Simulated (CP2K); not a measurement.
Runs of CP2K 2026.2 on SrHI. It takes space group P4/nmm (No. 129, tetragonal). The conventional cell has a = 4.371 Å, b = 4.371 Å, c = 8.450 Å, α = 90.00°, β = 90.00°, γ = 90.00°. I (site symmetry 4mm) has 4 Sr at 3.20 Å and 4 H at 3.35 Å as nearest neighbours. Sr (site symmetry 4mm) is surrounded by 4 H at 2.76 Å. H (site symmetry -4m2) is surrounded by 4 Sr at 2.76 Å and 4 H at 3.09 Å. 

```csv
level,potentials or basis,smearing,EPS_DEFAULT,NGRIDS,points a segment of the path (NPOINTS),bands added on the path,CUTOFF of the grids,gap on the mesh (eV),pressure (GPa),largest force (eV/Å)
r2SCAN,"POTENTIAL_UZH I GTH-SCAN-q7, Sr GTH-SCAN-q10, H GTH-SCAN-q1; TZVP-MOLOPT-SCAN-GTH basis",fermi-dirac 0.0259 eV,1.0E-9,4,8,4,1300 Ry,2.97,1.4,1.99
TB-mBJ,"POTENTIAL_UZH I GTH-PBE-q7, Sr GTH-PBE-q10, H GTH-PBE-q1; TZVP-MOLOPT-PBE-GTH basis",fermi-dirac 0.05 eV,1.0E-9,5,10,6,900 Ry,(b),-,-
PBEsol,"POTENTIAL_UZH I GTH-PBE-q7, Sr GTH-PBE-q10, H GTH-PBE-q1; TZVP-MOLOPT-PBE-GTH basis",fermi-dirac 0.01 eV,1.0E-10,4,8,4,600 Ry,2.57,(a),1.89
LDA,"GTH_POTENTIALS I GTH-PADE-q7, Sr GTH-PADE-q10, H GTH-PADE-q1; TZVP-MOLOPT-PBE-GTH basis",fermi-dirac 0.01 eV,1.0E-9,4,8,4,600 Ry,2.50,-1.6,1.84
```

Alike in all rows: task band structure; no spin polarisation; cell as given; k mesh 6 × 6 × 3.

Estimate the missing entries.

(a) 0.0; (b) 2.73.

Caveats: spin-orbit coupling is left out, which moves the levels of the heavy elements; the basis of atomic orbitals isn't converged, which shifts pressures, moduli and gaps; forces of over 1 eV/Å show positions far from the minimum, so gaps and moduli don't describe the material at rest (some runs); the potentials were made for another functional, which shifts forces and pressure (some runs); the mesh misses the band edges, which the band path finds closer together (some runs); this is a model potential without an energy functional, so only levels have meaning (some runs).

A k mesh can miss the band edges, and the runs leave out spin-orbit coupling on I, Sr.

Wall times with 6 atoms in the input: LDA band structure, 10 s; PBEsol band structure, 13 s; TB-mBJ band structure, 35 s; r2SCAN band structure, 49 s. They ran on 3 MPI ranks of Intel Xeon 6975P-C (Granite Rapids). Launch command: `OMP_NUM_THREADS=1 mpirun -n 3 cp2k.psmp -i srhi_bands.inp -o srhi_bands.out`. The times give a sense of scale, and aren't a controlled comparison. The hosts were shared with other jobs, which can slow a run.
